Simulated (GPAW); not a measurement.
Crystal: AlN.

```xyz
2
Lattice="0.0000 2.0345 2.0345 2.0345 0.0000 2.0345 2.0345 2.0345 0.0000" Properties=species:S:1:pos:R:3 pbc="T T T"
Al    2.0345    2.0345    2.0345
N     0.0000    0.0000    0.0000
```

Measurements of this composition are mostly on another form, of space group No. 186.

Program: GPAW 26.7.0. Alike in all runs: no spin polarisation; cell as given.

Task: Order these runs on this cell by their band gap on the k mesh, lowest first.
A. level LDA; potentials or basis the program's PAW data sets (release 1.2.1) made for this functional, pw; k mesh 9 × 9 × 9; cutoff (eV) 650; smearing fermi-dirac 0.001 eV; maxiter 150; response ecut 80 eV; response k mesh 28 × 28 × 28; response bands 24; mesh quality not flagged
B. level HSE06; potentials or basis GPAW PAW data sets (gpaw-data 1.2.1), pw; k mesh 5 × 5 × 5; cutoff (eV) 600; smearing fermi-dirac 0.05 eV; maxiter 60; mesh quality coarse
C. level PBE; potentials or basis GPAW PAW data sets (gpaw-data 1.2.1), pw; k mesh 9 × 9 × 9; cutoff (eV) 650; smearing fermi-dirac 0.05 eV; maxiter 120; convergence default; mesh quality not flagged

Result: A (4.44 eV), C (4.61 eV), B (6.41 eV).

Caveats: some runs use coarse meshes; an odd mesh through Γ misses points on the zone boundary, where band edges often lie (some runs); the long-wavelength limit can be off by a per cent or two (some runs).

Timing: 3 timed runs behind this (inputs of 2 atoms) needed 7.6 s to 27 min of wall time each, on one thread of AMD EPYC 7B13 (Zen 3) or Arm Neoverse V1. Of these: PBE single point, 7.6 s; HSE06 single point, 27 min. Each time covers all that its run computed. The hosts were shared with other jobs, which can slow a run.
